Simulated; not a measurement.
**LiTi2O4: field gradients at two levels of theory**

Cell: a structure deposited in the COD, ions relaxed with PBE at fixed cell.

```cif
data_LiTi2O4
_symmetry_space_group_name_H-M 'Fd-3m:1'
_symmetry_Int_Tables_number 227
_cell_length_a 8.3910
_cell_length_b 8.3910
_cell_length_c 8.3910
_cell_angle_alpha 90.000
_cell_angle_beta 90.000
_cell_angle_gamma 90.000
loop_
_atom_site_label
_atom_site_type_symbol
_atom_site_symmetry_multiplicity
_atom_site_Wyckoff_symbol
_atom_site_fract_x
_atom_site_fract_y
_atom_site_fract_z
Li Li 8 a 0.5000 0.5000 0.0000
Ti Ti 16 d 0.1250 0.1250 0.6250
O O 32 e 0.8869 0.8869 0.3869
```

One atom of each set is listed; the run and its k-mesh use a cell of 14 atoms with edges of 5.93, 5.93, 5.93 Å.

First run. The numbers come from a DFT calculation (PBE, plane waves and PAW, scalar-relativistic, 420 eV cutoff, Γ-centred 7×7×7 k-points, Fermi–Dirac smearing 0.05 eV).

| site | V_zz (10²¹ V/m²) | η |
| --- | --- | --- |
| Ti | 0.92 | 0.00 |
| O | 0.27 | 0.00 |

Second run. The same atoms and settings, except that the functional is r2SCAN and the cutoff is 500 eV.

(1) What does the second run give?

## Answers

(1) 

```
site  V_zz     η  change of V_zz
  Ti  1.05  0.00           +0.13
   O  0.17  0.00           -0.10
```

The largest change of V_zz is on Ti, from 0.92 to 1.05. Sites without a gradient aren't listed.

The run finds no gap above 0.1 eV (a metal, or nearly one), so the gradients can move by 10 % or more with the k-mesh. Semilocal functionals can leave a metal where correlation in the d or f shell opens a gap in the real compound, and that would change the values at and beside Ti.

Timing: of two timed runs behind this (inputs of 14 atoms), the shorter took 29 s of wall time and the longer 50 s, on one thread of Intel Xeon Platinum 8488C (Sapphire Rapids). Launch command: `dft run input.yaml --threads 1 --pin off --max-ram 2560MiB --backend cpu --events-out ev --progress --plain --runs-dir out`. The hosts were shared, so the times are rough. The program was a development build.
